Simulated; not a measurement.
## TiH under compression: one row to predict

It was relaxed at this level from a Materials Project cell.

All numbers below come from DFT PBE, scalar-relativistic, plane waves, PAW. Cutoff 420 eV, Γ-centred 16×16×10 mesh (4-atom cell), Gaussian smearing of 0.10 eV, no spin polarisation.

```
CELL_PARAMETERS angstrom
2.94908 0.00000 0.00000
0.00000 2.94908 0.00000
0.00000 0.00000 4.59870
ATOMIC_POSITIONS crystal
Ti 0.50000 0.00000 0.50000
Ti 0.00000 0.50000 0.00000
H 0.00000 0.00000 0.25000
H 0.00000 0.00000 0.75000
```

The cell was set to several volumes, with shape and atoms relaxed at each where symmetry leaves them free. Pressure is positive in compression, and energies count from the lowest row. No row has a gap on its mesh.

```csv
row,V (Å³/atom),P (GPa),ΔE (meV/atom)
1,8.799,20.62,69.6
2,9.099,14.29,37.1
3,9.399,?,?
4,9.699,4.09,3.7
5,9.999,0.00,0.0
6,10.299,-3.54,3.5
7,10.599,-6.62,13.1
8,10.999,-10.07,34.2
```

Question: Find B = −V·ΔP/ΔV from rows 4 and 6 and from rows 1 and 2, and from the two its slope B′ and its value B0 at zero pressure.

Answer: Rows 4 and 6 give −(9.699 + 10.299)/2 × (-3.54 − (4.09))/(10.299 − 9.699) = 127.2 GPa at a mean pressure of 0.27 GPa. Rows 1 and 2 give −(8.799 + 9.099)/2 × (14.29 − (20.62))/(9.099 − 8.799) = 188.8 GPa at a mean pressure of 17.45 GPa. So B′ = (188.8 − 127.2)/(17.45 − (0.27)) = 3.59 and B0 = 127.2 − 3.59 × (0.27) = 126.2 GPa. A third-order Birch–Murnaghan fit to all the energies gives B0 = 126.9 GPa and B′ = 3.8.

Question: Estimate the pressure and energy of row 3.

Answer: From row 5, V0 = 9.999 × (1 + (0.00)/126.2) = 9.999 Å³/atom. Murnaghan's form P = (B0/B′)·[(V0/V)^B′ − 1] gives (126.2/3.59) × [(9.999/9.399)^3.59 − 1] = 8.74 GPa; the computed pressure is 8.82 GPa, so the estimate is off by -0.08 GPa. The work of compression from row 4, with the mean of the two pressures, gives ΔE = 3.7 + (8.74 + 4.09)/2 × (9.699 − 9.399)/160.2 × 1000 = 15.7 meV/atom (1 eV/Å³ = 160.2 GPa); the computed value is 15.6 meV/atom.

All volumes keep the k mesh of the relaxed cell. A structure relaxed within its symmetry needn't be a true minimum.

Wall-clock times with 4 atoms in the input, where recorded: PBE fixed-volume relaxation (7 runs), 19 to 26 s each; PBE cell relaxation, 31 s. They ran on one thread of Intel Xeon Platinum 8488C (Sapphire Rapids). Launch command: `dft run input.yaml --threads 1 --pin off --max-ram 2560MiB --backend cpu --events-out ev --progress --plain --runs-dir out`. Each time covers all that its run computed. The hosts were shared with other jobs. The program was a development build.
